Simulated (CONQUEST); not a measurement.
Write the native input for CONQUEST 1.3 that does the following.

```yaml
Task: single point
Functional: PBEsol
Potentials_or_basis: PseudoDojo NC PBEsol, DZP, grid cutoff 120 Ha
k_mesh: 9 × 8 × 5
Occupations: fermi-dirac, width 0.05 eV
Spin: no spin polarisation
Solver: diagonalisation
SCF_tolerance: 1e-06
```

Crystal: NbB2.

```xyz
6
Lattice="3.0860 0.0000 0.0000 0.0000 3.3060 0.0000 0.0000 0.0000 5.3451" Properties=species:S:1:pos:R:3 pbc="T T T"
Nb    0.0000    0.0000    0.0000
Nb    1.5430    0.0000    2.6726
B     0.0000    1.6530    1.7817
B     1.5430    1.6530    4.4543
B     0.0000    1.6530    3.5634
B     1.5430    1.6530    0.8909
```

One way to write it, as run:

Conquest_input

```
IO.Title NbB2
IO.Coordinates coords.dat
IO.FractionalAtomicCoords T
IO.Iprint 2
IO.Iprint_init 1
General.NumberOfSpecies 2
General.PseudopotentialType hamann
AtomMove.TypeOfRun static
AtomMove.FullStress T
Grid.GridCutoff 120
DM.SolutionMethod diagon
Diag.MPMesh T
Diag.GammaCentred T
Diag.MPMeshX 9
Diag.MPMeshY 8
Diag.MPMeshZ 5
Diag.kT 0.00183747
minE.SCTolerance 1e-6
SC.MaxIters 100
IO.AtomChargeOutput T
IO.DumpChargeDensity T
IO.DumpESPot T
%block ChemicalSpeciesLabel
1 92.910 Nb
2 10.810 B
%endblock
```

coords.dat

```
    5.8316948206     0.0000000000     0.0000000000
    0.0000000000     6.2474345680     0.0000000000
    0.0000000000     0.0000000000    10.1007917232
6
  0.0000000000   0.0000000000   0.0000000000 1 T T T
  0.5000000000   0.0000000000   0.5000000000 1 T T T
  0.0000000000   0.5000000000   0.3333333330 2 T T T
  0.5000000000   0.5000000000   0.8333333330 2 T T T
  0.0000000000   0.5000000000   0.6666666670 2 T T T
  0.5000000000   0.5000000000   0.1666666670 2 T T T
```

Potentials or basis: PseudoDojo NC PBEsol, DZP, grid cutoff 120 Ha.

Launch:

```console
$ OMP_NUM_THREADS=1 Conquest
```

Results of the run:

```
Pressure               : 3.6 GPa
Largest force          : 0.070 eV/Å
Band gap on the k mesh : none (metal or under the smearing width)
Mulliken charges       : Nb +0.87; B -0.43 e
```

Caveat: Mulliken charges move with the basis; the box holds several primitive cells, so bands are folded and the points are those of the box's own zone; the basis of atomic orbitals isn't converged, which shifts pressures, moduli and gaps.

Wall time 7.3 min on 1 thread of Intel(R) Xeon(R) Platinum 8259CL CPU @ 2.50GHz (Skylake/Cascade Lake) (shared host), peak memory 1.2 GiB.
